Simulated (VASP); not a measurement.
# MgSe in VASP: one cell, several levels of theory, part 2 of 2

VASP 6.6.1, plane waves, PAW. Earlier steps stand in the parts before.

## 3. r2SCAN

The input, INCAR:

```
ENCUT = 520.000000
SIGMA = 0.010000
EDIFF = 1.00e-07
ALGO = Normal
METAGGA = R2SCAN
PREC = Accurate
IBRION = -1
ISIF = 2
ISMEAR = 0
NBANDS = 11
NELM = 120
NSW = 0
LASPH = .TRUE.
LCHARG = .TRUE.
LELF = .TRUE.
LWAVE = .FALSE.
LREAL = .FALSE.
```

The input, KPOINTS:

```
KPOINTS created by Atomic Simulation Environment
0
Gamma
8 8 8
0 0 0
```

The input, KPOINTS_OPT:

```
special points
6
Reciprocal
0.0000000000 0.0000000000 0.0000000000 1
-0.5000000000 -0.5000000000 0.0000000000 1
-0.3750000000 -0.3750000000 0.2500000000 1
-0.3750000000 0.0000000000 0.3750000000 1
0.0000000000 0.0000000000 0.5000000000 1
-0.5000000000 -0.2500000000 0.2500000000 1
```

The input, POSCAR:

```
Mg Se
 1.0000000000000000
     0.0000000000000000    2.9735406499999999    2.9735406499999999
     3.0291458600999999    0.0000000000000000    2.9735406499999999
     3.0291458600999999    2.9735406499999999    0.0000000000000000
 Mg  Se
   1   1
Cartesian
  0.0000000000000000  0.0000000000000000  0.0000000000000000
  1.5145729300499999  1.4867703249999999  1.4867703249999999
```

Command:

```console
$ mpirun -np 1 vasp_std
```

Printed to the terminal (iteration lines stand in OSZICAR):

```text
POSCAR found type information on POSCAR MgSe
 POSCAR found :  2 types and       2 ions
 -----------------------------------------------------------------------------
|                                                                             |
|                                                                             |
|     You enforced a specific xc type in the INCAR file but a different       |
|     I HOPE YOU KNOW WHAT YOU ARE DOING!                                     |
|                                                                             |
 -----------------------------------------------------------------------------

 LDA part: xc-table for (None), standard interpolation
 POSCAR, INCAR and KPOINTS ok, starting setup
 FFT: planning ... GRIDC
 FFT: planning ... GRID_SOFT
 FFT: planning ... GRID
 WAVECAR not read
 entering main loop
 Start KPOINTS_OPT (optional k-point list driver)
k-point batch [1-6\6]
```

OSZICAR:

```text
N       E                     dE             d eps       ncg     rms          rms(c)
DAV:   1     0.108252404937E+02    0.10825E+02   -0.32328E+03  1322   0.575E+02
DAV:   2    -0.209953375508E+02   -0.31821E+02   -0.30719E+02  1553   0.951E+01
DAV:   3    -0.228754283532E+02   -0.18801E+01   -0.18780E+01  1576   0.260E+01
DAV:   4    -0.228882943193E+02   -0.12866E-01   -0.12865E-01  1505   0.257E+00
DAV:   5    -0.228884186379E+02   -0.12432E-03   -0.12432E-03  1602   0.250E-01    0.332E+00
DAV:   6    -0.213757059914E+02    0.15127E+01   -0.10156E+00  1361   0.465E+00    0.228E+00
DAV:   7    -0.213828689415E+02   -0.71630E-02   -0.26956E-01  1469   0.230E+00    0.110E+00
DAV:   8    -0.213932198379E+02   -0.10351E-01   -0.10705E-02  1525   0.708E-01    0.123E-01
DAV:   9    -0.213933651716E+02   -0.14533E-03   -0.11070E-03  1575   0.142E-01    0.761E-02
DAV:  10    -0.213934767760E+02   -0.11160E-03   -0.14809E-04  1466   0.992E-02    0.320E-02
DAV:  11    -0.213934785675E+02   -0.17915E-05   -0.32224E-06  1558   0.120E-02    0.455E-03
DAV:  12    -0.213934784700E+02    0.97538E-07   -0.29589E-07  1548   0.304E-03
   1 F= -.21393478E+02 E0= -.21393478E+02  d E =-.979986E-65
       N       E                     dE             ncg
DAV:   1     0.622278522986E+03   -0.14167E+04      132
DAV:   2     0.443369798689E+03   -0.17891E+03      180
DAV:   3     0.433356298099E+03   -0.10014E+02      168
DAV:   4     0.433281545681E+03   -0.74752E-01      170
DAV:   5     0.433280957677E+03   -0.58800E-03      167
DAV:   6     0.433280947250E+03   -0.10427E-04      147
DAV:   7     0.433280947034E+03   -0.21623E-06      178
DAV:   8     0.433280947030E+03   -0.43980E-08      132
```

Parts of OUTCAR:

```text
k-points           NKPTS =     59   k-points in BZ     NKDIM =     59   number of bands    NBANDS=     11

   NELECT =       8.0000    total number of electrons

   dimension x,y,z NGX =    32 NGY =   32 NGZ =   32
   dimension x,y,z NGXF=    64 NGYF=   64 NGZF=   64

  energy-cutoff  :      520.00
  volume of cell :       53.57
      direct lattice vectors                 reciprocal lattice vectors
     0.000000000  2.973540650  2.973540650    -0.165063032  0.168149711  0.168149711
     3.029145860  0.000000000  2.973540650     0.165063032 -0.168149711  0.168149711
     3.029145860  2.973540650  0.000000000     0.165063032  0.168149711 -0.168149711

 k-points in reciprocal lattice and weights: KPOINTS created by Atomic Simulation Env
   0.00000000  0.00000000  0.00000000       0.002
   0.12500000  0.00000000  0.00000000       0.016
   0.25000000  0.00000000  0.00000000       0.016
   0.37500000  0.00000000  0.00000000       0.016
   0.50000000  0.00000000  0.00000000       0.008
   0.12500000  0.12500000  0.00000000       0.008
   0.25000000  0.12500000  0.00000000       0.031
   0.37500000  0.12500000  0.00000000       0.031
[... 51 more k-points ...]

 E-fermi :   0.3882

 k-point     1 :       0.0000    0.0000    0.0000
  band No.  band energies     occupation
      1     -11.6898      2.00000
      2       0.2161      2.00000
      3       0.2703      2.00000
      4       0.2703      2.00000
      5       3.4822      0.00000
      6       7.9674      0.00000
      7       7.9716      0.00000
      8       7.9716      0.00000
      9      10.9760      0.00000
     10      11.2961      0.00000
     11      12.7380      0.00000

 k-point     2 :       0.1250    0.0000    0.0000
  band No.  band energies     occupation
      1     -11.6171      2.00000
      2      -0.4661      2.00000
      3       0.1706      2.00000
      4       0.2164      2.00000
      5       4.1807      0.00000
      6       7.7995      0.00000
      7       8.1409      0.00000
      8       8.1564      0.00000
      9      10.4785      0.00000
     10      10.7213      0.00000
     11      12.6536      0.00000

 k-point     3 :       0.2500    0.0000    0.0000
  band No.  band energies     occupation
      1     -11.4311      2.00000
      2      -1.6487      2.00000
      3       0.0259      2.00000
      4       0.0948      2.00000
      5       5.0047      0.00000
      6       7.9684      0.00000
      7       8.1854      0.00000
      8       8.2740      0.00000
      9      10.5726      0.00000
     10      10.6322      0.00000
     11      11.8191      0.00000

 k-point     4 :       0.3750    0.0000    0.0000
  band No.  band energies     occupation
      1     -11.2271      2.00000
      2      -2.5531      2.00000
      3      -0.1058      2.00000
      4      -0.0166      2.00000
      5       5.1267      0.00000
      6       7.8262      0.00000
      7       7.9850      0.00000
      8       8.7258      0.00000
      9      11.7875      0.00000
     10      11.8583      0.00000
     11      11.9984      0.00000

 k-point     5 :       0.5000    0.0000    0.0000
  band No.  band energies     occupation
      1     -11.1363      2.00000
      2      -2.8892      2.00000
      3      -0.1572      2.00000
      4      -0.0602      2.00000
      5       5.0853      0.00000
      6       7.6705      0.00000
      7       7.8291      0.00000
      8       8.9714      0.00000
      9      12.5912      0.00000
     10      13.5724      0.00000
     11      13.7422      0.00000

 k-point     6 :       0.1250    0.1250    0.0000
  band No.  band energies     occupation
      1     -11.5917      2.00000
      2      -0.4538      2.00000
      3       0.0245      2.00000
      4       0.0660      2.00000
      5       4.4392      0.00000
      6       7.3789      0.00000
      7       8.3806      0.00000
      8       8.4596      0.00000
      9       9.6718      0.00000
     10      11.3122      0.00000
     11      13.7115      0.00000

 k-point     7 :       0.2500    0.1250    0.0000
  band No.  band energies     occupation
      1     -11.4423      2.00000
      2      -1.3504      2.00000
      3      -0.1442      2.00000
      4      -0.0740      2.00000
      5       5.2582      0.00000
      6       7.1354      0.00000
      7       8.2949      0.00000
      8       8.7372      0.00000
      9       9.6736      0.00000
     10      11.4588      0.00000
     11      13.0549      0.00000

 k-point     8 :       0.3750    0.1250    0.0000
  band No.  band energies     occupation
      1     -11.2419      2.00000
      2      -2.2586      2.00000
      3      -0.3021      2.00000
      4      -0.2402      2.00000
      5       5.5735      0.00000
      6       7.3289      0.00000
      7       8.2003      0.00000
      8       8.5113      0.00000
      9      10.9002      0.00000
     10      12.5007      0.00000
     11      12.7382      0.00000

 k-point     9 :       0.5000    0.1250    0.0000
  band No.  band energies     occupation
      1     -11.1105      2.00000
      2      -2.7419      2.00000
      3      -0.4866      2.00000
      4      -0.2550      2.00000
      5       5.5938      0.00000
      6       7.0969      0.00000
      7       8.1686      0.00000
      8       9.2321      0.00000
      9      11.7466      0.00000
     10      13.4842      0.00000
     11      13.6392      0.00000

 k-point    10 :      -0.3750    0.1250    0.0000
  band No.  band energies     occupation
      1     -11.1423      2.00000
      2      -2.6305      2.00000
      3      -0.5625      2.00000
      4      -0.1414      2.00000
      5       5.6825      0.00000
      6       7.1750      0.00000
      7       8.0944      0.00000
      8       9.1262      0.00000
      9      11.5295      0.00000
     10      12.5082      0.00000
     11      13.5760      0.00000

 k-point    11 :      -0.2500    0.1250    0.0000
  band No.  band energies     occupation
      1     -11.3132      2.00000
      2      -1.9807      2.00000
      3      -0.4593      2.00000
      4       0.0358      2.00000
      5       5.6639      0.00000
      6       7.5316      0.00000
      7       8.1581      0.00000
      8       8.3267      0.00000
      9       9.9902      0.00000
     10      12.1009      0.00000
     11      13.0038      0.00000

[... the tables of k-points 12 to 59 left out ...]

  Total       -0.4571988     -0.3191601     -0.3191601      0.0000000      0.0000000      0.0000000
  in kB      -13.6746977     -9.5459962     -9.5459962      0.0000000      0.0000000      0.0000000
  external PRESSURE =     -10.9222300 kB  Pullay stress =       0.0000000 kB

 POSITION                                       TOTAL-FORCE (eV/Angst)
 -----------------------------------------------------------------------------------
      0.00000      0.00000      0.00000        -0.000000     -0.000000     -0.000000
      1.51457      1.48677      1.48677         0.000000      0.000000      0.000000
 -----------------------------------------------------------------------------------
    total drift:                                0.000002      0.000003      0.000003

  FREE ENERGIE OF THE ION-ELECTRON SYSTEM (eV)
  ---------------------------------------------------
  free  energy   TOTEN  =       -21.3934784700 eV

  energy  without entropy=      -21.3934784700  energy(sigma->0) =      -21.39347847
```

Hardware: 1 MPI rank of Intel Xeon Platinum 8488C, shared host.

The levels at the points of KPOINTS_OPT are read from vasprun.xml.

Band energies at the special points (eV, zero at the top of v, the last band that the electrons fill by count):

```
point    v−1      v     c   c+1
    Γ   0.00   0.00  3.21  7.70
    X  -1.14  -1.14  3.87  5.41
    U  -1.92  -0.91  4.75  6.87
    K  -1.92  -0.91  4.75  6.87
    L  -0.43  -0.33  4.82  7.40
    W  -1.87  -1.38  5.55  7.68
```

The r2SCAN gap is 3.21 eV, direct at Γ. The pressure is -1.09 GPa; the forces vanish within 0.01 eV/Å.

Axes a, b and c in the maps are those of this run's conventional cell (a, b, c = 4.205, 4.205, 6.058 Å).

Density in a lattice plane of the grid's cell (edges 4.21 and 6.06 Å, at 0.000 of the third edge), which holds Mg and Se.

Ten even steps from ' ' (-0.23 e/Å³) to '@' (0.85 e/Å³):
```
::::::::::::::::::::::::::::::::
::::::::::::::::::::::::::::::::
::::::::::::::::::::::::::::::::
::::::::::::::::::::::::::::::::
::::::::::::::::::::::::::::::::
::::::::::::::::::::::::::::::::
::::::::::::::::::::::::::::::::
::::::::::::::::::::::::::::::::
::::::::::::::::::::::::::::::::
::::::::::::----------::::::::::
::::::::::--====++====--::::::::
::::::::--==**##%%##**==--::::::
::::::--==**%%@@@@@@%%**==--::::
::::----++%%@@**==**@@%%++----::
::::--==**@@%%--  --%%@@**==--::
::::--==**@@@@**==**@@@@**==--::
::::--==++%%@@@@@@@@@@%%++==--::
::::----==++####%%####++==----::
::::::----======++======----::::
::::::::::--------------::::::::
```
Columns run along the first of these edges and rows up along the second, over one cell in 16 and 20 even steps from the bottom left corner. Atoms in the plane (fractional): Mg at (0.00, 0.00), Se at (0.50, 0.25).

ELF in the same plane.

Ten even steps from ' ' (0.00) to '@' (0.90):
```
        ..::--======--::..      
              ......            
                                
....                          ..
                                
                                
                                
                ..              
          ..::--==--::..        
        ::==**######**==::      
      ::==**%%%%%%%%%%**==::    
    ::==##%%@@@@@@@@@@%%##==::  
  ..--**%%%%@@%%%%%%@@%%%%**--..
  ..++##%%@@%%##**##%%@@%%##++..
  ::**%%@@@@%%++--++%%@@@@%%**::
..--##@@@@@@@@##**##@@@@@@@@##--
  ::##@@@@@@@@@@%%@@@@@@@@@@##::
  ..**@@@@@@@@@@@@@@@@@@@@@@**..
    --##%%@@@@%%%%%%@@@@%%##--  
      ::++**##########**++::    
```
Columns run along the first of these edges and rows up along the second, over one cell in 16 and 20 even steps from the bottom left corner. Atoms in the plane (fractional): Mg at (0.00, 0.00), Se at (0.50, 0.25).

Both are smooth fields of the valence electrons: close to the nuclei they are not physical.

Maxima of ELF outside the ion cores: 0.90 on the Se–Mg line, 1.0 Å from Se.

## 4. What came out

What follows sums up all 2 parts.

```
 level  gap (eV)  pressure (GPa)  unnamed: gap (eV)  unnamed: pressure (GPa)
   PBE      2.54            0.20              2.55                    0.25
r2SCAN      3.21           -1.09              3.23                   -0.90
```

The gap spans 2.54 eV (PBE) to 3.21 eV (r2SCAN). The pressure is highest with PBE (0.2 GPa) and lowest with r2SCAN (-1.1 GPa), which orders the cells that they would relax to. The two programs agree on the gap within 0.03 eV, far less than the spread between functionals. Each program uses its own PAW datasets and cutoff. VASP's cell holds 8 valence electrons and the unnamed code's 26.

Wall time of the runs with 2 atoms in the input: PBE single point, 33 s; r2SCAN single point, 80 s. They ran on one MPI rank of Intel Xeon Platinum 8488C. The times give a sense of scale, and aren't a controlled comparison. The machines were shared with other jobs, which can slow a run.
